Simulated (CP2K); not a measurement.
# CuO in CP2K: the effect of functional

Crystal: CuO.

```xyz
4
Lattice="2.9933 0.0000 0.0000 1.4966 2.5922 0.0000 1.4966 0.8641 4.8880" Properties=species:S:1:pos:R:3 pbc="T T T"
Cu    2.9525    1.6581    2.3854
Cu    2.9525    3.3863    4.8294
O     4.5307    2.6623    3.7246
O     1.5374    0.9341    1.2806
```

The cell comes from a database or a generator and needn't be the stable form of this composition.

The cell isn't the ideal one: atoms moved 0.2 Å in one direction.

Alike in all runs:

```yaml
Program: CP2K 2026.2
Task: atomic charges
Potentials_or_basis: POTENTIAL_UZH Cu GTH-PBE-q11, O GTH-PBE-q6; TZVP-MOLOPT-PBE-GTH basis
Density_cutoff: 11565 eV
k_mesh: 10 × 10 × 6
Occupations: fermi-dirac, width 0.05 eV
Spin: no spin polarisation
```

```csv
functional,pressure (GPa)
PBE,8.6
LDA,-4.9
PBEsol,0.2
rev-vdW-DF2,?
optB88-vdW,8.6
OLYP,8.4
HLE17,-12.1
```

Task: What does the run with functional rev-vdW-DF2 give?

Result: Pressure 6.1 GPa.

Caveats: the basis of atomic orbitals isn't converged, which shifts pressures, moduli and gaps; the run has no spin polarisation; the potentials were made for another functional, which shifts forces and pressure (some runs); the potentials were made for a functional far from this one (some runs).

Cost: 7 timed runs behind this (inputs of 4 atoms) needed 3 to 6.1 min of wall time each (median 3.3 min), on 2 MPI ranks of Arm Neoverse V1. Launch command: `OMP_NUM_THREADS=1 mpirun -n 2 cp2k.psmp -i cuo_charges.inp -o cuo_charges.out`. The hosts were shared with other jobs.
